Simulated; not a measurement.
Relaxed bulk ZrSi₂:

```cif
data_structure
_symmetry_space_group_name_H-M 'Cmcm'
_symmetry_Int_Tables_number 63
_cell_length_a 3.6743
_cell_length_b 14.5659
_cell_length_c 3.6568
_cell_angle_alpha 90.000
_cell_angle_beta 90.000
_cell_angle_gamma 90.000
_cell_volume 195.71
loop_
_atom_site_label
_atom_site_type_symbol
_atom_site_symmetry_multiplicity
_atom_site_Wyckoff_symbol
_atom_site_fract_x
_atom_site_fract_y
_atom_site_fract_z
_atom_site_occupancy
Zr1 Zr 4 c 0.00000 0.10472 0.25000 1
Si1 Si 4 c 0.00000 0.44604 0.25000 1
Si2 Si 4 c 0.50000 0.24977 0.25000 1
```

Miller indices refer to the conventional cell of Cmcm (No. 63), a = 3.674 Å, b = 14.566 Å, c = 3.657 Å, α = 90.00°, β = 90.00°, γ = 90.00°.

The (110) slab of 24 planes, 13.5 Å thick with 15 Å of vacuum as cut; outer planes Zr (top) and Zr (bottom).

All numbers below come from DFT PBEsol, scalar-relativistic, plane waves, PAW. Plane waves to 420 eV, a k mesh through Γ of 10×5×1 on the computed 24-atom cell and Gaussian smearing (0.10 eV); no spin polarisation. A dipole correction removes the field between periodic images along c.

The work function read from the bulk's Fermi level differs by 0.21 eV, so the slab's middle doesn't match the bulk reference (too thin, or relaxed to another structure or magnetic state).

Results for the relaxed slab:

```yaml
Surface_energy_mean_of_both_faces: 2.04 J/m²
Work_function: 3.17 eV
```

Relaxation lowers the energy by 0.239 J/m² a face; the largest move is 0.226 Å.

| plane (bottom to top) | atoms | spacing to next, bulk (Å) | relaxed (Å) | change (%) |
| --- | --- | --- | --- | --- |
| 1 | Zr | 0.518 | 0.455 | -12.2 |
| 2 | Si | 0.698 | 0.343 | -50.9 |
| 3 | Si | 0.384 | 0.549 | +42.9 |
| 4 | Si | 0.698 | 0.749 | +7.3 |
| 5 | Si | 0.518 | 0.524 | +1.2 |
| 6 | Zr | 0.746 | 0.741 | -0.7 |
| 7 | Zr | 0.518 | 0.556 | +7.3 |
| 8 | Si | 0.698 | 0.653 | -6.4 |
| 9 | Si | 0.384 | 0.389 | +1.1 |
| 10 | Si | 0.698 | 0.682 | -2.2 |
| 11 | Si | 0.518 | 0.547 | +5.6 |
| 12 | Zr | 0.746 | 0.738 | -1.0 |
| 13 | Zr | 0.518 | 0.547 | +5.6 |
| 14 | Si | 0.698 | 0.682 | -2.2 |
| 15 | Si | 0.384 | 0.389 | +1.1 |
| 16 | Si | 0.698 | 0.653 | -6.4 |
| 17 | Si | 0.518 | 0.556 | +7.3 |
| 18 | Zr | 0.746 | 0.741 | -0.7 |
| 19 | Zr | 0.518 | 0.524 | +1.2 |
| 20 | Si | 0.698 | 0.749 | +7.3 |
| 21 | Si | 0.384 | 0.549 | +42.9 |
| 22 | Si | 0.698 | 0.343 | -50.9 |
| 23 | Si | 0.518 | 0.455 | -12.2 |
| 24 | Zr |  |  |  |

Wall times, where recorded: PBEsol single point (2 runs, 6 to 24 atoms), 3.5 to 55 s each on 2 to 4 threads; PBEsol relaxation (24 atoms), 3.9 min on 2 threads; PBEsol cell relaxation (6 atoms), 9 min on one thread. They ran on various AMD EPYC and Intel Xeon processors. Launch command of the longest: `dft run input.yaml --threads 1 --pin off --max-ram 2560MiB --backend cpu --events-out ev --progress --plain --runs-dir out`. Each time covers all that its run computed. The hosts were shared, and the program was a development build.
